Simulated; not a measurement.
**Al3Cu2: how settings move the results**

One table from this session's results is given with a row withheld; the runs are named, their logs left out.

Method: DFT PBE, scalar-relativistic, plane waves, PAW for the base; runs at other levels say so in their headings and inputs.

## The starting structure

Symmetry: P-3m1, No. 164, trigonal system. Conventional cell: a = 4.092 Å, b = 4.092 Å, c = 4.993 Å, α = 90.00°, β = 90.00°, γ = 120.00°. Al (site symmetry -3m) is surrounded by 6 Cu at 2.49 Å. Around Al (site symmetry 3m) lie 5 Cu at 2.44 to 2.55 Å and 3 Al at 2.80 Å. Cu (site symmetry 3m) has 8 Al at 2.44 to 2.55 Å as nearest neighbours.

Structure file:

```cif
data_structure
_symmetry_space_group_name_H-M 'P-3m1'
_symmetry_Int_Tables_number 164
_cell_length_a 4.0920
_cell_length_b 4.0920
_cell_length_c 4.9928
_cell_angle_alpha 90.000
_cell_angle_beta 90.000
_cell_angle_gamma 120.000
_cell_volume 72.40
loop_
_atom_site_label
_atom_site_type_symbol
_atom_site_symmetry_multiplicity
_atom_site_Wyckoff_symbol
_atom_site_fract_x
_atom_site_fract_y
_atom_site_fract_z
_atom_site_occupancy
Al1 Al 1 a 0.00000 0.00000 0.00000 1
Al2 Al 2 d 0.33333 0.66667 0.34993 1
Cu1 Cu 2 d 0.33333 0.66667 0.83951 1
```

Source of the structure: the Materials Project (structure only). It is taken as it stands there.

The first run:

The input, input.yaml:

```yaml
crystal:
  lattice:
    - [4.0919516368, 0.0, 0.0]
    - [-2.0459758184, 3.5437340685, 0.0]
    - [0.0, 0.0, 4.9927787]
  atoms:
    - { symbol: Al, position: [0.0, 0.0, 0.0] }
    - { symbol: Al, position: [0.33333333, 0.66666667, 0.34992535] }
    - { symbol: Al, position: [0.66666667, 0.33333333, 0.65007465] }
    - { symbol: Cu, position: [0.33333333, 0.66666667, 0.83951213] }
    - { symbol: Cu, position: [0.66666667, 0.33333333, 0.16048787] }
basis:
  ecutwfc: 420
kpoints:
  mp_grid: { grid: [6, 6, 4] }
hamiltonian:
  xc: pbe
scf:
  occupations: { method: gaussian, width: 0.1 }
output:
  forces: true
  stress: true
  eigenvalues: true
```

Started as:

```sh
$ dft run input.yaml --threads 1 --pin off --max-ram 2560MiB --backend cpu --events-out ev --progress --plain --runs-dir out
```

Among the steps run: A first look at the start; The base run; Functional set to LDA; Functional: PBEsol; Functional: r2SCAN.

One of the session's tables, all rows but one given; the rest of the session is left out.

It belongs to the step «The sweep of the functional side by side». 

| functional | largest force (eV/Å) |
| --- | --- |
| PBE | 0.078 |
| LDA | 0.031 |
| PBEsol | ? |
| r2SCAN | 0.017 |

**Question.** Estimate the row for PBEsol.

The run gave: largest force (eV/Å): 0.062. In the column «largest force (eV/Å)» it lies between LDA (0.031) and PBE (0.078).

Wall time of the runs with 5 atoms in the input, where recorded: LDA single point, 32 s; PBEsol single point, 40 s; r2SCAN single point, 75 s; PBE single point (4 runs), 8.6 s to 3.5 min each. They ran on one thread of Intel Xeon at 2.5 GHz (Skylake/Cascade Lake). Each time covers all that its run computed. The hosts were shared, so the times are rough. The program was a development build.
